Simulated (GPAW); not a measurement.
# VS2 (P1) in GPAW: single point with PBE

Aim: the single point of VS2 with PBE.

Program: GPAW 26.7.0. These are calculated values, not measurements. Logs are shortened: lines on timing, memory, paths and dates and some standing lists are left out, and cuts for length are marked. The log counts tension as positive stress, the text compression.

## (1) The cell of the first run

The typed cell holds 3 atoms: a = 3.270 Å, b = 3.270 Å, c = 5.933 Å, α = 90.00°, β = 90.00°, γ = 120.00°.

The cell is a database's computed one.

## (2) Single point, PBE, collinear spin, ferromagnetic start (atoms moved at random, drawn with an rms of 0.05 Å)

The input, run.py:

```python
from ase.dft.bandgap import bandgap
from ase.io import read, write
from ase.units import GPa
from gpaw import GPAW, PW

atoms = read('VS2.xyz')
atoms.set_initial_magnetic_moments([2.0, 0.0, 0.0])

calc = GPAW(mode=PW(600),
            xc='PBE',
            kpts={'size': (9, 9, 5), 'gamma': True},
            occupations={'name': 'fermi-dirac', 'width': 0.05},
            nbands=25,
            convergence={'density': 1e-05, 'energy': 1e-05},
            maxiter=150,
            txt='gpaw.txt')
atoms.calc = calc
energy = atoms.get_potential_energy()
forces = atoms.get_forces()
stress = atoms.get_stress()
calc.write('gs.gpw')
write('result.traj', atoms)
print(f'Energy: {energy:.6f} eV')
print('Forces (eV/A):')
print(forces.round(4))
print('Stress (GPa):', (stress / GPa).round(3))
print('Moments:', calc.get_magnetic_moments().round(3))
print('Fermi level:', round(calc.get_fermi_level(), 4), 'eV')
print(f'Gap: {bandgap(calc)[0]:.4f} eV, direct: {bandgap(calc, direct=True)[0]:.4f} eV')
```

The input, VS2.xyz:

```xyz
3
Lattice="3.2696652275 0.0000000000 0.0000000000 -1.6348326138 2.8316131489 0.0000000000 0.0000000000 0.0000000000 5.9330717700" Properties=species:S:1:pos:R:3 pbc="T T T"
V      0.0095032820      0.0163015969      0.0315224103
S      0.0446750708      1.9104808967      1.4475093189
S      1.6717683870      0.9808566367      4.4395099480
```

Potentials or basis: GPAW PAW data sets (gpaw-data 1.2.1), pw.

Command:

```bash
$ OMP_NUM_THREADS=1 python run.py
```

gpaw.txt:

```text
__  _  _
 | _ |_)|_||  |
 |__||  | ||/\| - 26.7.0

Input parameters:
  mode=PW(ecut=600.0),
  convergence={'density': 1e-05, 'energy': 1e-05},
  kpts=MonkhorstPack(size=(9, 9, 5), gamma=True),
  maxiter=150,
  nbands=25,
  occupations=Occupations(name='fermi-dirac', width=0.05),
  xc=XC(name='PBE')

Diagonalizing LCAO Hamiltonian
Converting LCAO to pw mode

            S

         S

       V

Atoms  # Å, Bohr magnetons
|   | symbol |        x |        y |        z |    initial magnetic moments |
|---|--------|----------|----------|----------|-----------------------------|
| 0 |      V | 0.009503 | 0.016302 | 0.031522 | ( 0.0000,  0.0000,  2.0000) |
| 1 |      S | 0.044675 | 1.910481 | 1.447509 | ( 0.0000,  0.0000,  0.0000) |
| 2 |      S | 1.671768 | 0.980857 | 4.439510 | ( 0.0000,  0.0000,  0.0000) |

Unit cell  # Å
| periodic |         x |        y |        z |  lengths |     angles |
|----------|-----------|----------|----------|----------|------------|
|      yes |  3.269665 | 0.000000 | 0.000000 | 3.269665 |  90.000000 |
|      yes | -1.634833 | 2.831613 | 0.000000 | 3.269665 |  90.000000 |
|      yes |  0.000000 | 0.000000 | 5.933072 | 5.933072 | 120.000000 |

Number of symmetries: 1
Symmetry operations  # r_c * U_cc + t_c -> r_c
|   | kind |            matrix            |
|---|------|------------------------------|
| 0 |  E   |  1, 0, 0,  0, 1, 0,  0, 0, 1 |

BZ-sampling:
  Number of BZ points: 405
  Number of IBZ points: 203

  Monkhorst-Pack size: [9, 9, 5]
  Monkhorst-Pack shift: [0, 0, 0]

K-points  # in reciprocal-cell coordinates
|     |                                coordinates |     weight |
|-----|--------------------------------------------|------------|
|   0 | (  0.00000000,   0.00000000,   0.00000000) | 0.00246914 |
|   1 | (  0.00000000,   0.00000000,   0.20000000) | 0.00493827 |
|   2 | (  0.00000000,   0.00000000,   0.40000000) | 0.00493827 |
|   3 | (  0.00000000,   0.11111111,  -0.40000000) | 0.00493827 |
|   4 | (  0.00000000,   0.11111111,  -0.20000000) | 0.00493827 |
|   5 | (  0.00000000,   0.11111111,   0.00000000) | 0.00493827 |
|   6 | (  0.00000000,   0.11111111,   0.20000000) | 0.00493827 |
|   7 | (  0.00000000,   0.11111111,   0.40000000) | 0.00493827 |
|   8 | (  0.00000000,   0.22222222,  -0.40000000) | 0.00493827 |
|   9 | (  0.00000000,   0.22222222,  -0.20000000) | 0.00493827 |
| ... |                                            |            |
| 202 | (  0.44444444,   0.44444444,   0.40000000) | 0.00493827 |

Plane wave coefficients: 1883
Cutoff: 600.0 eV

Spin-components: 2 (collinear spins)
Bands:           25
Projectors:      16
Spin-degeneracy: 1
Datatype:        complex128

Density:
  Valence electrons: 25.0
  Components: 2
  Grid points: [20 20 35]
  Charge: 0.0  # |e|

Potential:
  Grid points: [20 20 35]

species:
  V:
    name:    Vanadium
    Z:       23.0
    valence: 13
    core:    10
    charge:  0.0  # [|e|]
    compensation charges:
      type: gauss
      rc: 0.37  # [Å]
      lmax: 2
    cutoffs:
      filter: 2.14  # [Å]
      core: 0.96  # [Å]
    projectors
    | kind |    occ | energy [eV] | rcut [Å] |
    |------|--------|-------------|----------|
    |   3s |  2.000 |     -70.222 |    1.254 |
    |   4s |  2.000 |      -4.702 |    1.254 |
    |   3p |  6.000 |     -44.043 |    1.281 |
    |   4p |  0.000 |      -1.444 |    1.281 |
    |   3d |  3.000 |      -5.164 |    1.169 |
    |    d |        |      22.047 |    1.169 |

    Using partial waves for V as LCAO basis

  S:
    name:    Sulfur
    Z:       16.0
    valence: 6
    core:    10
    charge:  0.0  # [|e|]
    compensation charges:
      type: gauss
      rc: 0.24  # [Å]
      lmax: 2
    cutoffs:
      filter: 1.77  # [Å]
      core: 1.66  # [Å]
    projectors
    | kind |    occ | energy [eV] | rcut [Å] |
    |------|--------|-------------|----------|
    |   3s |  2.000 |     -17.254 |    0.974 |
    |   3p |  4.000 |      -7.008 |    0.979 |
    |    s |        |       9.957 |    0.974 |
    |    p |        |      20.203 |    0.979 |
    |    d |        |       0.000 |    0.900 |

    Using partial waves for S as LCAO basis

Reference energy: -47535.735357  # eV

eigensolver:
  PPCG
  Converge bands: occupied
  niter=2

density mixing:
  MSR1-Mixer
  Pratt-step length: 0.05
  Maximum mixing coefficient: 0.75
  Old densities: 10
  SVD Regularization: 0.005
  Good broyden scale: 1.0
  Trust region scale: 1.0
  Backstep threshold: 4.0
  History deletion threshold: 6.0
  Fourier metric: weight=20.0, sigma=0.015

occupation numbers:
  Fermi-Dirac:
    width: 0.0500  # eV

poisson solver:
  ecut: 4800.0  # eV

xc functional:
  name: PBE with 2 nearest neighbor stencil

convergence criteria:
- Maximum integral of absolute [dens]ity change: 1e-05 electrons / valence electron
- Maximum [total energy] change in last 3 cyles: 1e-05 eV / valence electron
- Maximum integral of absolute [eigenst]ate change: 4e-08 eV^2 / valence electron
maximum number of iterations: 150

SCF iterations
|iter     | |      energy | eigst |  dens |  magmom |
|---------|-|-------------|-------|-------|---------|
|iter:   1| |  -19.473876 | +0.28 |       |  +2.0017|
|iter:   2| |  -19.355831 | -1.62 | -0.95 |  +1.9485|
|iter:   3| |  -19.178590 | -1.89 | -1.00 |  +1.5852|
|iter:   4| |  -19.166808 | -2.37 | -1.19 |  +1.2420|
|iter:   5| |  -19.193114 | -3.10 | -1.53 |  +1.0496|
|iter:   6| |  -19.197051 | -3.24 | -1.68 |  +0.8177|
|iter:   7| |  -19.199935 | -3.68 | -2.16 |  +0.7829|
|iter:   8| |  -19.199989 | -4.03 | -2.21 |  +0.7532|
|iter:   9| |  -19.200464 | -4.60 | -2.51 |  +0.7361|
|iter:  10| |  -19.200473 | -4.88 | -2.99 |  +0.7255|
|iter:  11| |  -19.200436c| -5.56 | -3.50 |  +0.7201|
|iter:  12| |  -19.200417c| -6.36 | -3.96 |  +0.7173|
|iter:  13| |  -19.200413c| -7.69c| -4.63 |  +0.7167|
|iter:  14| |  -19.200413c| -8.42c| -5.06c|  +0.7167|

Converged in 14 steps
Energy contributions relative to reference atoms: (reference = -47535.735357)

Energy contributions:
  Kinetic:           5.305901
  Coulomb:          -8.749004
  Zero:              0.337116
  External:          0.000000
  Xc:              -16.089097
  Entropy:          -0.010657
  Spinorbit:         0.000000
  ----------------------------
  Free energy:     -19.205741
  Extrapolated:    -19.200413

dipole moment: (-3.598643, -6.567128, -13.968768)  # |e|*Ang

Total magnetic moment: (0.000000, 0.000000, 0.716697)

Local magnetic moments
|        x |        y |         z |
|----------|----------|-----------|
| 0.000000 | 0.000000 |  0.726793 |  # V    0
| 0.000000 | 0.000000 | -0.031102 |  # S    1
| 0.000000 | 0.000000 | -0.051005 |  # S    2

Fermi level: 6.088
Eigenvalues  # (at kpt = [0.000, 0.000, 0.000])
| band index |      eig [eV] | occ [0-1] |      eig [eV] | occ [0-1] |
|------------|---------------|-----------|---------------|-----------|
|          0 |       -59.205 |     1.000 |       -58.439 |     1.000 |
|        ... |               |           |               |           |
|          4 |        -8.194 |     1.000 |        -8.211 |     1.000 |
|          5 |        -6.661 |     1.000 |        -6.716 |     1.000 |
|          6 |         0.212 |     1.000 |         0.323 |     1.000 |
|          7 |         3.160 |     1.000 |         3.355 |     1.000 |
|          8 |         3.182 |     1.000 |         3.377 |     1.000 |
|          9 |         5.326 |     1.000 |         5.373 |     1.000 |
|         10 |         5.495 |     1.000 |         6.154 |     0.208 |
|         11 |         5.509 |     1.000 |         6.187 |     0.120 |
|         12 |         5.828 |     0.994 |         6.390 |     0.002 |
|         13 |         6.372 |     0.003 |         6.442 |     0.001 |
|         14 |         6.391 |     0.002 |         6.518 |     0.000 |
|         15 |         8.953 |     0.000 |         9.121 |     0.000 |
|         16 |         8.991 |     0.000 |         9.159 |     0.000 |
|         17 |        12.559 |     0.000 |        12.676 |     0.000 |
|         18 |        12.913 |     0.000 |        13.049 |     0.000 |
|        ... |               |           |               |           |
|         24 |        19.619 |     0.000 |        19.714 |     0.000 |

No gap
No difference between direct/indirect transitions

Forces  # eV/Ang
|        x |        y |        z |
|----------|----------|----------|
|  0.08939 |  0.02622 | -0.84844 |  # V    0
| -0.09608 |  0.01690 | -0.00691 |  # S    1
|  0.00669 | -0.04312 |  0.85531 |  # S    2

Stress tensor  # eV/Ang^3
|         x |         y |         z |
|-----------|-----------|-----------|
|  0.022483 | -0.001251 |  0.002615 |
| -0.001251 |  0.022543 | -0.001508 |
|  0.002615 | -0.001508 |  0.015948 |

# Writing to gs.gpw (mode='')
```

It took 5.7 min on 1 thread of Arm Neoverse V2, shared host; peak memory 0.55 GiB.

Results:

- Free energy: -19.2057 eV
- Pressure: -3.3 GPa
- Largest force: 0.856 eV/Å
- Band gap on the k mesh: none (metal or under the smearing width)
- Net moment: 0.72 μB per cell
- Site moments: V +0.73; S -0.03, -0.05 μB

Forces in eV/Å, atoms in the order of the input:
```
V    0.089  0.026 -0.848
S   -0.096  0.017 -0.007
S    0.007 -0.043  0.855
```

Stress tensor (GPa, compression positive):
```
-3.60  0.20 -0.42
 0.20 -3.61  0.24
-0.42  0.24 -2.56
```
